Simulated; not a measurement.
## TlI under changes of volume

One of the cells (36.991 Å³/atom); the others are scaled copies at fixed shape and fractional positions:

```
Tl I
1.0
     4.19800    0.00000    0.00000
     0.00000    4.19800    0.00000
     0.00000    0.00000    4.19800
Tl I
1 1
Cartesian
  0.0000 0.0000 0.0000
  2.0990 2.0990 2.0990
```

* Program: an electronic-structure code
* Functional: PBEsol
* Potentials or basis: all-electron LAPW, scalar-relativistic
* Cutoff: 128 eV (chosen from the basis error)
* Basis error allowed: 0.001 eV/atom
* k mesh: 6 × 6 × 6
* Occupations: fermi-dirac, width 0.05 eV
* Spin: no spin polarisation

| volume (Å³/atom) | energy over the lowest point (meV/atom) | pressure (GPa) | gap on the mesh (eV) |
| --- | --- | --- | --- |
| 34.772 | 0.87 | 0.4 | 1.28 |
| 35.511 | 0.00 | -0.1 | 1.37 |
| 36.251 | 1.32 | -0.5 | 1.45 |
| 36.991 | 4.55 | -0.9 | 1.52 |
| 37.731 | 9.46 | -1.2 | 1.59 |
| 38.471 | ? | ? | ? |
| 39.211 | 23.52 | -1.8 | 1.71 |

Problem. What does the run at 38.471 Å³/atom give?

Solution. Energy over the lowest point 15.85 meV/atom; pressure -1.5 GPa; gap on the mesh 1.65 eV.

Worked out: A Birch-Murnaghan fit of order 3 (a polynomial in V^(-2/3)) to the other rows has its minimum at 35.42 Å³/atom with B0 = V·E''(V) = 23 GPa and B' = 5.3. It gives 15.85 meV/atom at 38.471 Å³/atom, against the run's 15.85, and -dE/dV = -1.5 GPa, against -1.5. A parabola through the other rows of the gap, of slope 3.1 eV per unit of ln V there, gives 1.65 eV, against the run's 1.65.

Energies are extrapolated to zero smearing.

Caveats: spin-orbit coupling is left out, which as a rule narrows the gap of such compounds by several tenths of an eV.

A mesh can miss the band edges.

Timing: 7 timed runs behind this (PBEsol single point; inputs of 2 atoms) needed 4 to 4.3 s of wall time each (median 4.2 s), on one thread of Intel Xeon Platinum 8488C (Sapphire Rapids). Launch command: `dft run input.yaml --threads 1 --pin off --max-ram 3072MiB --backend cpu --events-out ev --progress --plain --runs-dir out`. The hosts were shared, and the program was a development build.
